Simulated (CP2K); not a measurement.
# TiO (P-6m2) in CP2K: settings compared

Aim: see how the results for TiO move with the level of theory and the settings. Levels: PBEsol, r2SCAN+rVV10, LDA, revPBE. Tasks: single point.

Everything below comes from runs of CP2K 2026.2. Logs are shortened: lines on timing, memory, paths and dates and some standing lists are left out, and cuts for length are marked.

## Step 1: The crystal as given

Symmetry: P-6m2, No. 187, hexagonal system. The conventional cell has a = 3.031 Å, b = 3.031 Å, c = 3.238 Å, α = 90.00°, β = 90.00°, γ = 120.00°. Ti (site symmetry -6m2) has 6 O at 2.38 Å as nearest neighbours. O (site symmetry -6m2) is surrounded by 6 Ti at 2.38 Å.

## Step 2: Single point, PBEsol

The input, tio_scf.inp:

```
&GLOBAL
  PROJECT tio_scf
  RUN_TYPE ENERGY_FORCE
  PRINT_LEVEL LOW
&END GLOBAL
&FORCE_EVAL
  METHOD QS
  STRESS_TENSOR ANALYTICAL
  &DFT
    BASIS_SET_FILE_NAME BASIS_MOLOPT_UZH
    POTENTIAL_FILE_NAME POTENTIAL_UZH
    &MGRID
      CUTOFF 600
      REL_CUTOFF 60
      NGRIDS 5
    &END MGRID
    &QS
      METHOD GPW
      EPS_DEFAULT 1.0E-10
    &END QS
    &KPOINTS
      SCHEME MONKHORST-PACK 10 10 8
      GAMMA_CENTERED T
      SYMMETRY T
      SYMMETRY_BACKEND SPGLIB
    &END KPOINTS
    &SCF
      SCF_GUESS ATOMIC
      EPS_SCF 1.0E-6
      MAX_SCF 100
      ADDED_MOS 13
      CHOLESKY OFF
      EPS_EIGVAL 1.0E-7
      &DIAGONALIZATION ON
        ALGORITHM STANDARD
      &END DIAGONALIZATION
      &MIXING ON
        METHOD BROYDEN_MIXING
        ALPHA 0.4
        BETA 1.5
        NBUFFER 8
      &END MIXING
      &SMEAR ON
        METHOD GAUSSIAN
        SIGMA [eV] 0.1
      &END SMEAR
    &END SCF
    &XC
      &XC_FUNCTIONAL
        &GGA_X_PBE_SOL
        &END GGA_X_PBE_SOL
        &GGA_C_PBE_SOL
        &END GGA_C_PBE_SOL
      &END XC_FUNCTIONAL
    &END XC
    &PRINT
      &KPOINTS ON
      &END KPOINTS
      &MULLIKEN ON
      &END MULLIKEN
      &MO ON
        ENERGIES T
        OCCUPATION_NUMBERS T
        &EACH
          QS_SCF 0
        &END EACH
        ADD_LAST NUMERIC
      &END MO
      &LOWDIN ON
      &END LOWDIN
      &HIRSHFELD ON
        SHAPE_FUNCTION DENSITY
      &END HIRSHFELD
    &END PRINT
  &END DFT
  &SUBSYS
    &CELL
      ABC 3.0310000000 3.0310000000 3.2377000000
      ALPHA_BETA_GAMMA 90.0000000000 90.0000000000 119.9999999997
      PERIODIC XYZ
    &END CELL
    &COORD
      SCALED
      Ti  0.6666666667 0.3333333333 0.0000000000
      O   0.0000000000 0.0000000000 0.5000000000
    &END COORD
    &KIND Ti
      BASIS_SET TZVP-MOLOPT-PBE-GTH-q12
      POTENTIAL GTH-PBE-q12
    &END KIND
    &KIND O
      BASIS_SET TZVP-MOLOPT-PBE-GTH-q6
      POTENTIAL GTH-PBE-q6
    &END KIND
    &PRINT
      &ATOMIC_COORDINATES ON
      &END ATOMIC_COORDINATES
      &CELL ON
      &END CELL
    &END PRINT
  &END SUBSYS
  &PRINT
    &FORCES ON
    &END FORCES
    &STRESS_TENSOR ON
    &END STRESS_TENSOR
  &END PRINT
&END FORCE_EVAL
```

Potentials or basis: POTENTIAL_UZH Ti GTH-PBE-q12, O GTH-PBE-q6; TZVP-MOLOPT-PBE-GTH basis.

On the command line:

```console
OMP_NUM_THREADS=1 cp2k.psmp -i tio_scf.inp -o tio_scf.out
```

tio_scf.out:

```text

 CP2K| version string:                                       CP2K version 2026.2
 CP2K| Input file name                                               tio_scf.inp

 GLOBAL| Force Environment number                                              1
 GLOBAL| Basis set file name                                    BASIS_MOLOPT_UZH
 GLOBAL| Potential file name                                       POTENTIAL_UZH
 GLOBAL| MM Potential file name                                     MM_POTENTIAL
 GLOBAL| Coordinate file name                                      __STD_INPUT__
 GLOBAL| Method name                                                        CP2K
 GLOBAL| Project name                                                    tio_scf
 GLOBAL| Run type                                                   ENERGY_FORCE
 GLOBAL| FFT library                                                       FFTW3
 GLOBAL| Diagonalization library                                       ScaLAPACK
 GLOBAL| Cholesky decomposition library                                ScaLAPACK
 GLOBAL| DGEMM library                                                      BLAS
 GLOBAL| Direct generalized diagonalization requested                          F
 GLOBAL| Matrix multiplication library                                 ScaLAPACK
 GLOBAL| Global print level                                                  LOW
 GLOBAL| Total number of message passing processes                             1
 GLOBAL| Number of threads for this process                                    1
 GLOBAL| CPU model name                                                  UNKNOWN

 CELL| Volume [angstrom^3]:                                            25.759600
 CELL| Vector a [angstrom]:       3.031     0.000     0.000   |a| =     3.031000
 CELL| Vector b [angstrom]:      -1.515     2.625     0.000   |b| =     3.031000
 CELL| Vector c [angstrom]:       0.000     0.000     3.238   |c| =     3.237700
 CELL| Angle (b,c), alpha [degree]:                                    90.000000
 CELL| Angle (a,c), beta  [degree]:                                    90.000000
 CELL| Angle (a,b), gamma [degree]:                                   120.000000
 CELL| Numerically orthorhombic:                                              NO
 CELL| Periodicity                                                           XYZ

 CELL_REF| Volume [angstrom^3]:                                        25.759600
 CELL_REF| Vector a [angstrom     3.031     0.000     0.000   |a| =     3.031000
 CELL_REF| Vector b [angstrom    -1.515     2.625     0.000   |b| =     3.031000
 CELL_REF| Vector c [angstrom     0.000     0.000     3.238   |c| =     3.237700
 CELL_REF| Angle (b,c), alpha [degree]:                                90.000000
 CELL_REF| Angle (a,c), beta  [degree]:                                90.000000
 CELL_REF| Angle (a,b), gamma [degree]:                               120.000000
 CELL_REF| Numerically orthorhombic:                                          NO
 CELL_REF| Periodicity                                                       XYZ

 GENERATE|  Preliminary Number of Bonds generated:                             0
 GENERATE|  Achieved consistency in connectivity generation.

 *******************************************************************************
 *******************************************************************************
 **            Copyright (C) by CP2K developers group (2000-2026)             **
 *******************************************************************************

 TOTAL NUMBERS AND MAXIMUM NUMBERS

  Total number of            - Atomic kinds:                                   2
                             - Atoms:                                          2
                             - Shell sets:                                     2
                             - Shells:                                        18
                             - Primitive Cartesian functions:                 11
                             - Cartesian basis functions:                     59
                             - Spherical basis functions:                     52

  Maximum angular momentum of- Orbital basis functions:                        3
                             - Local part of the GTH pseudopotential:          2
                             - Non-local part of the GTH pseudopotential:      3

 MODULE QUICKSTEP: ATOMIC COORDINATES IN ANGSTROM

   Atom Kind Element         X             Y             Z       Z(eff)     Mass
      1    1 Ti   22      1.515500      0.874974      0.000000  12.0000  47.8670
      2    2 O     8      0.000000      0.000000      1.618850   6.0000  15.9994

 SCF PARAMETERS         Density guess:                                    ATOMIC
[... 73 lines left out ...]
 BRILLOUIN|    39           0.00750       -0.30000        0.00000        0.00000
 BRILLOUIN|    40           0.00750       -0.30000        0.00000        0.50000
 [... further k-points ...]
 *******************************************************************************

 Extrapolation method: initial_guess

 Number of electrons:                                                         18
 Number of occupied orbitals:                                                  9
 Number of molecular orbitals:                                                22

 Number of orbital functions:                                                 52
 Number of independent orbital functions:                                     52

 SCF WAVEFUNCTION OPTIMIZATION

  Step     Update method      Time    Convergence         Total energy    Change
  ------------------------------------------------------------------------------
     1 NoMix/Diag. 0.40E+00    5.4     1.08349646       -74.1905951430 -7.42E+01
     2 Broy./Diag. 0.40E+00    4.2     0.14276876       -74.2267957463 -3.62E-02
     3 Broy./Diag. 0.40E+00    4.3     0.04875671       -74.3557863559 -1.29E-01
     4 Broy./Diag. 0.40E+00    4.2     0.02409682       -74.1094831921  2.46E-01
     5 Broy./Diag. 0.40E+00    4.3     0.01529877       -73.9602571010  1.49E-01
     6 Broy./Diag. 0.40E+00    4.2     0.00946418       -74.0088279616 -4.86E-02
     7 Broy./Diag. 0.40E+00    4.3     0.00150001       -74.0289946533 -2.02E-02
     8 Broy./Diag. 0.40E+00    4.3     0.00074873       -74.0265615913  2.43E-03
     9 Broy./Diag. 0.40E+00    4.2     0.00016469       -74.0264025665  1.59E-04
    10 Broy./Diag. 0.40E+00    4.2     0.00008157       -74.0265780367 -1.75E-04
    11 Broy./Diag. 0.40E+00    4.2     0.00002270       -74.0266947631 -1.17E-04
    12 Broy./Diag. 0.40E+00    4.1     0.00000570       -74.0266665550  2.82E-05
    13 Broy./Diag. 0.40E+00    4.2     0.00001033       -74.0266953354 -2.88E-05
    14 Broy./Diag. 0.40E+00    4.2     0.00000532       -74.0267023874 -7.05E-06
    15 Broy./Diag. 0.40E+00    4.3     0.00000329       -74.0267020549  3.32E-07
    16 Broy./Diag. 0.40E+00    4.3     0.00000295       -74.0267006774  1.38E-06
    17 Broy./Diag. 0.40E+00    4.2     0.00000170       -74.0267008888 -2.11E-07
    18 Broy./Diag. 0.40E+00    4.3     0.00000292       -74.0267014503 -5.61E-07
    19 Broy./Diag. 0.40E+00    4.3     0.00000315       -74.0267016607 -2.10E-07
    20 Broy./Diag. 0.40E+00    4.4     0.00000103       -74.0267017115 -5.08E-08
    21 Broy./Diag. 0.40E+00    4.2     0.00000009       -74.0267016439  6.76E-08

  *** SCF run converged in    21 steps ***

  Electronic density on regular grids:        -17.9999999981        0.0000000019
  Core density on regular grids:               17.9999999994       -0.0000000006
  Total charge density on r-space grids:        0.0000000013
  Total charge density g-space grids:           0.0000000013

  Overlap energy of the core charge distribution:               0.00000000000000
  Self energy of the core charge distribution:               -148.16776588002651
  Core Hamiltonian energy:                                     38.40586588573418
  Hartree energy:                                              46.30605467021941
  Exchange-correlation energy:                                -10.57084136935217
  Smearing free energy correction:                             -0.00001495049297
  Fermi energy:                                                 0.35610069626884

  Total energy:                                               -74.02670164391910
  Total energy (extrapolated to sigma->0):                    -74.02669416867262

 MO| EIGENVALUES AND OCCUPATION NUMBERS FOR K POINT 1
 MO|
 MO|  Index      Eigenvalue [a.u.]        Eigenvalue [eV]             Occupation
 MO|      1              -1.766320             -48.064022               2.000000
 MO|      2              -0.900581             -24.506047               2.000000
 MO|      3              -0.897462             -24.421181               2.000000
 MO|      4              -0.891959             -24.271437               2.000000
 MO|      5              -0.334890              -9.112811               2.000000
 MO|      6               0.130572               3.553058               2.000000
[... 384 lines left out ...]
 MO|     21               1.260171              34.291000               0.000000
 MO|     22               1.319557              35.906967               0.000000
 MO| Sum:                                                              18.000000
 MO| E(Fermi):            0.356101 a.u.          9.689993 eV
 MO| Band gap:            0.081912 a.u.          2.228947 eV

 [... the levels of further k-points ...]

 !-----------------------------------------------------------------------------!
                     Mulliken Population Analysis

 #  Atom  Element  Kind  Atomic population                           Net charge
       1     Ti       1         11.036434                              0.963566
       2     O        2          6.963566                             -0.963566
 # Total charge                             18.000000                 -0.000000

 !-----------------------------------------------------------------------------!

 !-----------------------------------------------------------------------------!
                           Hirshfeld Charges

  #Atom  Element  Kind  Ref Charge     Population                    Net charge
      1       Ti     1      12.000         11.782                         0.218
      2       O      2       6.000          6.218                        -0.218

  Total Charge                                                           -0.000
 !-----------------------------------------------------------------------------!

 LOWDIN POPULATION ANALYSIS

 #  Atom  Element  Kind  Atomic population                           Net charge
       1     Ti       1         12.545796                             -0.545796
       2     O        2          5.454204                              0.545796
 # Total charge                             18.000000                  0.000000

 ENERGY| Total FORCE_EVAL ( QS ) energy [hartree]            -74.026701695878572

 FORCES| Atomic forces [hartree/bohr]
 FORCES|   Atom     x               y               z               |f|
 FORCES|      1 -3.72922084E-07  3.60389523E-07  6.84681973E-15   5.18605331E-07
 FORCES|      2 -1.41449768E-04  1.20667002E-04 -6.48856701E-14   1.85926228E-04
 FORCES| Sum    -1.41822690E-04  1.21027392E-04 -5.80388504E-14
 FORCES| Total atomic force                                       1.86443839E-04

 STRESS| Analytical stress tensor [bar]
 STRESS|                        x                   y                   z
 STRESS|      x       -3.31267400972E+05  -4.74587253056E+00  -1.09431264430E-09
 STRESS|      y       -4.74587253056E+00  -3.31273649409E+05  -6.81575026429E-10
 STRESS|      z       -1.09431264430E-09  -6.81575026429E-10  -5.30330583701E+05
 STRESS| 1/3 Trace                                            -3.97623878028E+05
 STRESS| Determinant                                          -5.81985635473E+16

 STRESS| Eigenvectors and eigenvalues of the analytical stress tensor [bar]
 STRESS|                        1                   2                   3
 STRESS| Eigenvalues  -5.30330583701E+05  -3.31276207096E+05  -3.31264843285E+05
 STRESS|      x           0.000000000000      0.474418562986      0.880299396282
 STRESS|      y           0.000000000000      0.880299396282     -0.474418562986
 STRESS|      z           1.000000000000     -0.000000000000     -0.000000000000
```

It took 1.7 min on 1 thread of Arm Neoverse V1, shared host; peak memory 0.32 GiB.

What came out:

* Free energy: -2014.3690 eV
* Pressure: -39.8 GPa
* Largest force: 0.010 eV/Å
* Band gap on the k mesh: none (metal or under the smearing width)
* Mulliken charges: Ti +0.96; O -0.96 e
* Hirshfeld charges: Ti +0.22; O -0.22 e

Forces in eV/Å, atoms in the order of the input:
```
Ti   0.000  0.000  0.000
O   -0.007  0.006  0.000
```

Caveat: Mulliken charges move with the basis; the pressure on the cell as given is tens of GPa; the potentials were made for another functional, which shifts forces and pressure; the basis of atomic orbitals isn't converged, which shifts pressures, moduli and gaps; semilocal functionals often make such compounds metallic where correlation or magnetic order opens a gap, which also shifts bond lengths.

[end of part 1 of 3]
